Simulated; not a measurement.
A sound run on TbTe (Fm-3m), volume scaled by 0.88, no spin polarisation (DFT, LDA, PAW with the program's default frozen-core files, scalar-relativistic):

```yaml
crystal:
  lattice:
    - [0.0, 2.9275575327, 2.9275575327]
    - [2.9275575327, 0.0, 2.9275575327]
    - [2.9275575327, 2.9275575327, 0.0]
  atoms:
    - { symbol: Tb, position: [0.0, 0.0, 0.0] }
    - { symbol: Te, position: [0.5, 0.5, 0.5] }
kpoints:
  mp_grid: { grid: [8, 8, 8] }
scf:
  occupations: { method: fermi_dirac, width: 0.05 }
hamiltonian:
  xc: lda
  pseudopotentials: { kind: paw }
output:
  forces: true
  stress: true
  eigenvalues: true
```

It converged in 8 iterations. The run has no spin polarisation. Pressure 7.53 GPa.

The input is then changed, output keys apart:

```diff
-  mp_grid: { grid: [8, 8, 8] }
+  mp_grid: { grid: [12, 12, 12] }
+  convergence: { dr2_threshold: 1.0e-09 }
```

Task: How does the run end?

Result: The calculation finished and met its thresholds. Free energy -16559.0881 eV against -16559.0882 eV, cell moment 0.00 μB, pressure 7.53 GPa. The change did no harm here: the energy is that of the sound run to 1 meV per atom.
```
Warning: output.stress: scf.convergence.dr2_threshold = 1e-9 eV is looser than the 2e-10 eV advised for a printed stress (1e-10 eV for each atom of the cell: 2). What an SCF threshold leaves in a stress goes as its square root, and in the free energy as the threshold itself, and one threshold admits the most on a small cell: of the crystals measured, under no hybrid functional and no lock of the m …
band count auto-derived: 24 (N_el = 35.0; filled up to band 18; 22 by the electrons, moments and atoms)
Engine: dft
Pseudopotentials: kind: paw
Pseudopotential: Tb, paw, valence charge 19, recommended cutoff 420 eV (normal), Tb.paw
Pseudopotential: Te, paw, valence charge 16, recommended cutoff 420 eV (normal), Te.paw
Functional definition: SPW92
  exchange = slater_x
  correlation = pw_c
Crystal: 2 atoms, lattice volume = 50.182 Å³
Basis set: ecut = 420 eV, 941 PW (Γ)
Bands: 24, of which v1, the nominal top of the filled ones, is band 18 counted from 1 (17 counted from 0)
Symmetry: 48 space group operations
Space group: Fm-3m (ITA 225), of the structure as read, at distance tolerance 3.7e-5 Å
k-points: 72 of 1728
Non-local potential: Tb, projectors of the file, l = 0: 3, l = 1: 2, l = 2: 2, l = 3: 3
Non-local potential: Te, projectors of the file, l = 0: 2, l = 1: 2, l = 2: 2, l = 3: 2
PAW form: soft (Blöchl's): semilocal exchange-correlation on the pseudo side does not see the compensation charge
[...]
  E_core_change = 2.105932  (= ΣΔE_core)
  E_smearing   = -0.321144  (= −TS)
  E_closure    = 0.000000  (closes the sum)
  Σ components = -16559.088144   (vs F -16559.088144, Δ=0.00e0)
--- Forces (eV/Å), atoms counted from 1 ---
  atom   1  Tb    -0.00000000     0.00000000     0.00000000
  atom   2  Te     0.00000000    -0.00000000     0.00000000
  max |Σ_I F_I| component: 3.05e-29 eV/Å
--- Stress (GPa, compression-positive) ---
        7.527485      -0.000000       0.000000
        0.000000       7.527485       0.000000
        0.000000      -0.000000       7.527485
  P = ⅓ Tr σ = 7.5275 GPa (75.275 kbar)
--- Band table (eV; the first three rows and the last of 72) ---
  k-point 0: bands = ["-29.0685", "-22.5471", "-22.5471", "-22.5119", "-22.5119", "-22.5119", "-6.2725", "-6.2725", "-6.2725", "1.5814", "12.7645", "12.7645", "12.7645", "14.1724", "14.3616", "14.3616", "14.3616", "15.1129", "15.1129", "15.1129", "15.4127", "15.4127", "15.4127", "16.4224"]
  k-point 1: bands = ["-29.0676", "-22.5472", "-22.5472", "-22.5118", "-22.5118", "-22.5118", "-6.3019", "-6.2726", "-6.2726", "1.6780", "12.3900", "12.6028", "12.6028", "14.1627", "14.3440", "14.3440", "14.3621", "14.7050", "14.8147", "14.8147", "15.6215", "15.6215", "15.7788", "16.9481"]
  k-point 2: bands = ["-29.0651", "-22.5475", "-22.5475", "-22.5117", "-22.5114", "-22.5114", "-6.3802", "-6.2728", "-6.2728", "1.9504", "11.4817", "12.1998", "12.1998", "14.1388", "14.3066", "14.3066", "14.3633", "14.4569", "14.5397", "14.5397", "15.9996", "15.9996", "16.0348", "18.0422"]
  k-point 71: bands = ["-29.0533", "-22.5473", "-22.5413", "-22.5106", "-22.5106", "-22.5079", "-6.4653", "-6.4653", "-6.4003", "2.8595", "10.5510", "10.8695", "10.8695", "14.1840", "14.1840", "14.2718", "14.2718", "14.3130", "14.3303", "14.3995", "16.9298", "16.9298", "17.8873", "19.5298"]
```

Time and hardware: of two timed runs behind this (inputs of 2 atoms), the shorter needed 1.6 s of wall time and the longer 3.4 s, on one thread of Intel Xeon Platinum 8488C (Sapphire Rapids). Launch command: `dft run input.yaml --threads 1 --pin off --max-ram 3072MiB --backend cpu --events-out ev --progress --plain --runs-dir out`. The hosts were shared with other jobs. The program was a development build.
